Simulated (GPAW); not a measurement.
# GdSe in GPAW: convergence with plane-wave cutoff (eV)

Input of the first run (plane-wave cutoff (eV) 300); the others differ in this setting and in those tied to it:

Contents of run.py:

```python
from ase.dft.bandgap import bandgap
from ase.io import read, write
from ase.units import GPa
from gpaw import GPAW, PW

atoms = read('GdSe.xyz')
atoms.set_initial_magnetic_moments([7.0, 0.0])

calc = GPAW(mode=PW(300),
            xc='MGGA_X_R2SCAN+MGGA_C_R2SCAN',
            kpts={'size': (6, 6, 6), 'gamma': True},
            occupations={'name': 'fermi-dirac', 'width': 0.05},
            nbands=25,
            convergence={'density': 1e-05, 'energy': 1e-05},
            maxiter=100,
            txt='gpaw.txt')
atoms.calc = calc
energy = atoms.get_potential_energy()
forces = atoms.get_forces()
stress = atoms.get_stress()
calc.write('gs.gpw')
write('result.traj', atoms)
print(f'Energy: {energy:.6f} eV')
print('Forces (eV/A):')
print(forces.round(4))
print('Stress (GPa):', (stress / GPa).round(3))
print('Moments:', calc.get_magnetic_moments().round(3))
print('Fermi level:', round(calc.get_fermi_level(), 4), 'eV')
print(f'Gap: {bandgap(calc)[0]:.4f} eV, direct: {bandgap(calc, direct=True)[0]:.4f} eV')
```

File GdSe.xyz:

```xyz
2
Lattice="0.0000000000 2.8855000000 2.8855000000 2.8855000000 0.0000000000 2.8855000000 2.8855000000 2.8855000000 0.0000000000" Properties=species:S:1:pos:R:3 pbc="T T T"
Gd     0.0000000000      0.0000000000      0.0000000000
Se     2.8855000000      2.8855000000      2.8855000000
```

Potentials or basis: GPAW PAW data sets (gpaw-data 1.2.1), pw.

Launch:

```sh
$ OMP_NUM_THREADS=1 python run.py
```

Hardware: 1 thread of Intel(R) Xeon(R) Platinum 8375C CPU @ 2.90GHz (Ice Lake), on a shared host.

Problem. The values tried are 300, 350, 400, 500, 600, 700, 800, 1000, 1200, loosest first. From which on does the pressure stay within 0.1 GPa of the tightest run that finished?

Solution. From 800 on.

```csv
plane-wave cutoff (eV),"energy less the tightest run, at zero smearing (meV/atom)",pressure (GPa),largest site moment (μB),SCF cycles,CPU time (s),peak memory (GiB)
300,172.22,1.03,6.88,18,72,0.95
350,132.50,0.64,6.88,18,72,0.96
400,81.37,0.38,6.88,18,57,0.97
500,21.04,1.74,6.88,18,120,0.99
600,14.23,2.11,6.88,18,120,1
700,7.67,2.00,6.89,18,110,1
800,3.21,2.17,6.89,18,210,1
1000,1.44,2.16,6.89,18,230,1.1
1200,0.00,2.22,6.89,18,460,1.1
```

Against the tightest run, the largest site moment stays within 0.02 μB from 300 on. Not settled before the last step: the energy (to 1 meV/atom). The tightest run that finished is the yardstick and may itself not be fully converged.

Caveat, for the tightest run too: one-centre terms of the f shell are cut off; the PAW data sets were made with another functional, which shifts forces and pressure a little; spin-orbit coupling is left out, which moves the levels of the heavy elements; a cell with one magnetic atom can't hold antiferromagnetic order, which such compounds often take; without U or exact exchange the f levels are misplaced, which can shift volumes. The state reached can hang on the start; a lower one may exist.
